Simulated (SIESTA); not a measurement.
SiRu:

```xyz
2
Lattice="2.9161 0.0000 0.0000 0.0000 2.9161 0.0000 0.0000 0.0000 2.9161" Properties=species:S:1:pos:R:3 pbc="T T T"
Ru    0.0000    0.0000    0.0000
Si    1.4581    1.4581    1.4581
```

The cell comes from a database or a generator and needn't be the stable form of this composition.

Base run:

```yaml
Program: SIESTA 5.4.2
Functional: PBEsol
Potentials_or_basis: PseudoDojo 0.4 standard (PBEsol files)
Basis: DZP (energy shift 0.003 Ry; two zetas on semicore shells)
Grid_cutoff: 800 Ry
Energy_shift: 0.003 Ry
k_mesh: 9 × 9 × 9
Occupations: fermi-dirac, width 0.05 eV
Spin: no spin polarisation
```

Its results: band gap on the k mesh none (metal or under the smearing width); pressure 1.2 GPa.

**Question.** The run is repeated on the same cell with these changes: functional from PBEsol to LDA; potentials or basis from PseudoDojo 0.4 standard (PBEsol files) to PseudoDojo 0.4 standard (LDA files). What comes out?

**Answer.** Band gap on the k mesh none (metal or under the smearing width); pressure -3.4 GPa.

Caveats: the basis of atomic orbitals isn't converged, which shifts pressures, moduli and gaps.

Not every run made on this cell is shown here.

Wall times with 2 atoms in the input: PBEsol band structure, 3.4 min; LDA band structure, 3.6 min. They ran on one thread of Intel Xeon at 2.5 GHz (Skylake/Cascade Lake). Launch command: `siesta < SiRu.fdf > SiRu.out 2>&1`. This isn't a like-for-like benchmark. The hosts were shared, so the times are rough.
